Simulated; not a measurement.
A plane-wave DFT run (scalar-relativistic PAW potentials unless the input names others): input and command.

```yaml
crystal:
  lattice:
    - [2.800416293, 0.0, 0.0]
    - [0.0, 2.800416293, 0.0]
    - [0.0, 0.0, 16.8314740701]
  atoms:
    - { symbol: Fe, position: [0.5, 0.5, 0.0811872025], spin: 2.97 }
    - { symbol: Co, position: [0.0, 0.0, 0.0017173271], spin: 1.97 }
    - { symbol: Fe, position: [0.5, 0.5, 0.248383225], spin: 3.03 }
    - { symbol: Co, position: [0.0, 0.0, 0.1658872716], spin: 1.98 }
    - { symbol: Fe, position: [0.5, 0.5, 0.4153723661], spin: 2.9 }
    - { symbol: Co, position: [0.0, 0.0, 0.3322029847], spin: 2.01 }
    - { symbol: Co, position: [0.5, 0.5, 0.584463682], spin: 2.01 }
    - { symbol: Fe, position: [0.0, 0.0, 0.5012943006], spin: 2.9 }
    - { symbol: Co, position: [0.5, 0.5, 0.7507793951], spin: 1.98 }
    - { symbol: Fe, position: [0.0, 0.0, 0.6682834417], spin: 3.03 }
    - { symbol: Co, position: [0.5, 0.5, 0.9149493396], spin: 1.97 }
    - { symbol: Fe, position: [0.0, 0.0, 0.8354794641], spin: 2.97 }
basis:
  ecutwfc: 420
kpoints:
  mp_grid: { grid: [21, 21, 4] }
hamiltonian:
  xc: pbesol
  hubbard: { sites: [{ species: Fe, l: f, u_eff: 30.0 }] }
scf:
  occupations: { method: gaussian, width: 0.1 }
  lower_state_search: "off"
  max_iter: 75
output:
  forces: true
  eigenvalues: true
  stress: true
magnetization:
  spin_polarized: true
```

```bash
dft run input.yaml --threads 2 --pin off --max-ram 5120MiB --backend cpu --events-out ev --progress --plain --runs-dir out
```

Task: Will this input run?

Result: The program refuses it, because of a U on a shell that isn't there (hamiltonian.hubbard: not typed → {"sites": [{"species": "Fe", "l": "f", "u_eff": 30.0}]}). Without that key it is accepted.

Abridged log:
```
Error: inconsistent input (hamiltonian.hubbard.sites[].l, hamiltonian.hubbard.sites[].shell): the file of Fe doesn't list 4f, and it can't be added: PBE doesn't bind the shell 4f of the free atom, whose level lies at +1.09 eV. Type an atom or ion with it (hamiltonian.pseudopotentials.projection_atoms), take another file or name another shell
```